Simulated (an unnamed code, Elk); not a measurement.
# unnamed-code LAPW against Elk on CuI

```yaml
crystal:
  lattice:
    - [4.31000, 0.00000, 0.00000]
    - [-2.15500, 3.73257, 0.00000]
    - [0.00000, 0.00000, 7.09000]
  atoms:
    - { symbol: Cu, position: [0.33333, 0.66667, 0.00000] }
    - { symbol: Cu, position: [0.66667, 0.33333, 0.50000] }
    - { symbol: I, position: [0.33333, 0.66667, 0.38500] }
    - { symbol: I, position: [0.66667, 0.33333, 0.88500] }
```

Atom numbers follow the list: Cu1, Cu2, I3, I4.

Conventional cell: a = 4.310 Å, b = 4.310 Å, c = 7.090 Å, α = 90.00°, β = 90.00°, γ = 120.00°. Cu (atom 1) is surrounded by 4 I at 2.62 to 2.73 Å. I (atom 3) has 4 Cu at 2.62 to 2.73 Å as nearest neighbours.

The cell is COD entry 9008867, as deposited and not checked against the literature; nothing was relaxed.

Spin–orbit coupling is left out, though it moves levels of the heavy atoms by tenths of an eV or more.

Levels of theory: DFT, PBE, all-electron LAPW, scalar-relativistic (unnamed code); DFT, PBE, all-electron APW+lo, Dirac cores, scalar-relativistic bands (Elk 11.2.3 with local patches).

For LAPW: a Γ-centred 11×11×6 k mesh, Fermi–Dirac smearing of 0.03 eV, basis error target 1 meV/atom, no spin polarisation. Elk uses a Γ-centred 9×9×5 k mesh, Fermi–Dirac smearing of 0.0544 eV, R·Kmax = 8 on the mean sphere radius, lmax = 10.

Levels are in eV from the valence-band top of each run, named by the unnamed code's filling and matched by band index.

Question: Give the gap or its absence and band levels at some symmetry points as each program finds them.

Answer: Gap: 1.10 eV, direct at Γ.
| quantity | unnamed code | Elk | difference |
| --- | --- | --- | --- |
| band gap (eV) | 1.102 | 1.089 | -0.013 |
| third level below zero at M (0.500, 0.000, 0.000) | -1.424 | -1.426 | -0.002 |
| highest filled level at M (0.500, 0.000, 0.000) | -0.759 | -0.762 | -0.003 |
| lowest empty level at M (0.500, 0.000, 0.000) | 2.639 | 2.633 | -0.006 |
| third empty level at M (0.500, 0.000, 0.000) | 4.074 | 4.082 | +0.008 |
| third level below zero at H (0.333, 0.333, 0.500) | -1.494 | -1.494 | 0.000 |
| highest filled level at H (0.333, 0.333, 0.500) | -1.031 | -1.031 | 0.000 |
| lowest empty level at H (0.333, 0.333, 0.500) | 3.220 | 3.209 | -0.011 |
| third empty level at H (0.333, 0.333, 0.500) | 5.146 | 5.158 | +0.012 |
| third level below zero at L (0.500, 0.000, 0.500) | -1.114 | -1.115 | -0.001 |
| highest filled level at L (0.500, 0.000, 0.500) | -1.098 | -1.099 | -0.001 |
| lowest empty level at L (0.500, 0.000, 0.500) | 2.542 | 2.535 | -0.007 |
| third empty level at L (0.500, 0.000, 0.500) | 3.898 | 3.896 | -0.002 |

Question: How closely do the listed levels (all under 8 eV) agree, and where least?

Answer: On average within 4 meV; the largest difference is 12 meV, for the third empty level at H (0.333, 0.333, 0.500). Mesh, smearing or basis can differ between the runs, so the differences give a measure of numerical error and don't rank the programs.

Wall times with 4 atoms in the input: unnamed code, 6.3 min on one thread (processor not recorded). Time covers all that its run computed. Some hosts were shared, and the unnamed code was a development build.
